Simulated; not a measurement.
**Turning moments in MnPd (P4/mmm)**

The geometry is a structure as deposited in COD, repeated to hold the magnetic orders, held fixed and not relaxed.

Settings: PBEsol, 7×7×7 k mesh, Fermi–Dirac smearing of 0.1 eV. PAW means the program on its default frozen-core files. Site moments are integrated in spheres about the atoms.

The first input and its command:

```yaml
crystal:
  lattice:
    - [2.877, 2.877, 0.0]
    - [0.0, 0.0, 3.585]
    - [2.877, -2.877, 0.0]
  atoms:
    - { symbol: Mn, position: [0.0, 0.0, 0.0], spin: 3.9, spin_axis: [0.0, 0.0, 1.0] }
    - { symbol: Mn, position: [0.5, 0.0, 0.5], spin: 3.9, spin_axis: [0.0, 0.0, 1.0] }
    - { symbol: Pd, position: [0.5, 0.5, 0.0], spin: 0.4, spin_axis: [0.0, 0.0, 1.0] }
    - { symbol: Pd, position: [0.0, 0.5, 0.5], spin: 0.4, spin_axis: [0.0, 0.0, 1.0] }
magnetization:
  noncollinear: true
kpoints:
  mp_grid: { grid: [7, 7, 7] }
scf:
  occupations: { method: fermi_dirac, width: 0.1 }
  lower_state_search: "off"
hamiltonian:
  xc: pbesol
  pseudopotentials: { kind: paw }
output:
  eigenvalues: false
```

Command: `dft run input.yaml --threads 2 --pin off --max-ram 6144MiB --backend cpu --events-out ev --progress --plain --runs-dir out`

The input for «Mn2 tilted by 30° from z and held» by PAW differs from it in these lines, output keys apart:

```diff
-    - { symbol: Mn, position: [0.5, 0.0, 0.5], spin: 3.9, spin_axis: [0.0, 0.0, 1.0] }
+    - { symbol: Mn, position: [0.5, 0.0, 0.5], spin: 3.9, spin_axis: [0.5, 0.0, 0.8660254] }
+  spin_locking: { lock_directions: true }
+  max_iter: 150
```

The runs use spinors without spin–orbit coupling. In the held states a penalty keeps the direction of every atom that starts with a moment, the untilted ones along z, with sizes free, and the energy is taken at the target. Energies count from the run that starts parallel.

```tsv
state	ΔF PAW (meV/atom)	largest moment, PAW (μB)	size of M, PAW (μB/cell)	directions kept
parallel moments on spinors	0.0	3.86	8.67	yes
Mn2 tilted by 30° from z and held	-6.9	3.86	8.33	yes
Mn2 tilted by 60° from z and held	-27.7	3.87	7.35	yes
Mn2 tilted by 90° from z and held	-59.6	3.87	5.87	yes
start Mn1↑ Mn2↓ Pd3↑ Pd4↑ on spinors	-136.6	3.81	0.00	no
```

For the state «Mn2 tilted by 60° from z and held», by PAW: Site moments (μB): Mn1 (0.00, 0.00, 3.81); Mn2 (3.35, 0.00, 1.94); Pd3 (0.00, 0.00, 0.27); Pd4 (0.00, 0.00, 0.27). Cell moment 7.35 μB.

The PAW files were made with PBE; the program remakes their cores once for the run's functional and then keeps them frozen. The runs typed with the search for lower states off end where their start leads. The magnetic state is the one that this cell and start allow. It needn't be the compound's measured order, which may need a larger cell or be absent. Left out because they lost a held moment or its direction: PAW, Mn2 tilted by 120° from z and held; PAW, Mn2 tilted by 150° from z and held.

Time and hardware: 5 timed runs behind this (inputs of 4 atoms) took 33 to 85 s of wall time each (median 73 s), on 2 threads of Arm Neoverse V1. The hosts were shared, so the times are rough. The program was a development build.
